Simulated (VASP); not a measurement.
ZrO2: single point with PBE

The system is ZrO2.

```
Zr O
1.0
     3.76294    0.08183   -0.02149
     0.08183    3.64975    0.05335
    -0.03093    0.07681    5.15376
Zr O
2 4
Direct
  0.98638 0.01397 0.01124
  0.42076 0.49193 0.49431
  0.01785 0.51801 0.18719
  0.02965 0.49877 0.73134
  0.53199 0.00492 0.29137
  0.51336 0.97240 0.78456
```

The cell isn't the ideal one: all atoms moved at random (sigma 0.1 Å a component), cell strained at random (sigma 0.03).

```
Program                : VASP 6.6.1
Task                   : single point
Functional             : PBE
Potentials or basis    : VASP PAW PBE potentials, release 64 (Zr_sv, O)
Cutoff                 : 520 eV
k mesh                 : 6 × 6 × 6
Occupations            : gaussian, width 0.05 eV
Spin                   : no spin polarisation
Dipole correction      : no
Further INCAR settings : ALGO = Fast; EDIFF = 1e-06; NBANDS = 33
```

* Pressure: -0.2 GPa
* Largest force: 2.507 eV/Å
* Band gap on the k mesh: 3.00 eV, indirect (least direct gap 3.12 eV)

Forces on the atoms (eV/Å):
```
Zr  -0.148  0.333 -2.347
Zr   1.991  0.238  0.856
O    0.587 -0.953  2.243
O   -1.493 -0.355 -1.264
O   -0.725  0.101  0.083
O   -0.212  0.636  0.430
```

Stress tensor (GPa, compression positive):
```
-7.24 -6.79 -3.13
-6.79 -0.48 -1.54
-3.13 -1.54  6.98
```

Levels at points of the mesh, in eV from the valence-band top:
```csv
k point,band 21,band 22,band 23,band 24,band 25,band 26,band 27,band 28
"(0.00, 0.00, 0.00)",-1.08,-0.58,-0.51,-0.02,3.71,3.85,4.50,4.72
"(0.50, 0.00, 0.00)",-1.96,-1.62,-0.72,-0.21,3.64,4.11,4.32,4.89
"(0.00, 0.50, 0.00)",-1.77,-1.33,-0.53,-0.13,3.00,3.77,5.09,5.26
"(0.50, 0.50, 0.00)",-1.28,-0.77,-0.33,-0.02,3.78,4.47,4.59,4.86
"(0.00, 0.00, 0.50)",-1.51,-0.87,-0.71,-0.35,3.81,4.45,4.51,4.69
"(0.50, 0.00, 0.50)",-1.69,-1.43,-1.31,-1.17,3.92,4.11,4.19,4.32
"(0.00, 0.50, 0.50)",-1.93,-1.59,-1.56,-1.37,3.33,4.23,4.71,4.72
"(0.50, 0.50, 0.50)",-1.65,-1.20,-0.52,-0.15,4.02,4.56,4.72,5.07
```

Wall time 8 min on 1 thread of AMD EPYC 7R13 Processor (Zen 3) (shared host), peak memory 0.29 GiB.

Caveat: forces of over 1 eV/Å show positions far from the minimum, so gaps and moduli don't describe the material at rest. A k mesh can miss the band edges.
